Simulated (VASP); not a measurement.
Mg3Sb2:

```
Sb Mg
1.0
     4.58200    0.00000    0.00000
    -2.29100    3.96813    0.00000
     0.00000    0.00000    7.24400
Sb Mg
2 3
Direct
  0.66667 0.33333 0.76500
  0.33333 0.66667 0.23500
  0.00000 0.00000 0.00000
  0.66667 0.33333 0.37000
  0.33333 0.66667 0.63000
```

```yaml
Program: VASP 6.6.1
Task: relaxation of cell and atoms
Functional: RPBE
Potentials_or_basis: VASP PAW PBE potentials, release 64 (Sb, Mg)
Cutoff: 600 eV
k_mesh: 7 × 7 × 4
Occupations: fermi-dirac, width 0.05 eV
Spin: no spin polarisation
```

At the start: pressure 2.2 GPa; volume 26.34 Å³/atom.

**Question.** How do energy, volume and symmetry change on relaxing?

**Answer.** Over 8 steps the energy falls by 13.6 meV/atom and the volume is 27.34 Å³/atom (+3.8 %); space group P-3m1 (No. 164, to 0.05 Å).

Step by step:
| step | energy change (eV) | largest force (eV/Å) | pressure (GPa) | volume (Å³) |
| --- | --- | --- | --- | --- |
| 1 | 0.0000 | 0.5397 | 2.18 | 131.71 |
| 2 | -0.0586 | 0.1846 | -0.33 | 138.67 |
| 3 | -0.0586 | 0.1956 | -0.25 | 138.42 |
| 4 | -0.0632 | 0.1410 | -0.16 | 137.87 |
| 5 | -0.0673 | 0.0215 | 0.09 | 136.66 |
| 6 | -0.0681 | 0.0046 | -0.03 | 136.90 |
| 7 | -0.0681 | 0.0088 | -0.05 | 136.97 |
| 8 | -0.0682 | 0.0012 | 0.02 | 136.72 |

Final structure:
```
CELL_PARAMETERS angstrom
4.64021 0.00000 0.00000
-2.32011 4.01854 0.00000
0.00000 0.00000 7.33220
ATOMIC_POSITIONS crystal
Sb 0.66667 0.33333 0.77381
Sb 0.33333 0.66667 0.22619
Mg 0.00000 0.00000 0.00000
Mg 0.66667 0.33333 0.36754
Mg 0.33333 0.66667 0.63246
```

Caveat: the PAW data sets were made with another functional, which shifts forces and pressure a little.

The RPBE cell relaxation behind this (5 atoms in its input) took 2.7 min (wall time) on one MPI rank of AMD EPYC 9R45 (Zen 5). Command: `mpirun -np 1 vasp_std > vasp.out`. The host was shared, so the time is rough.
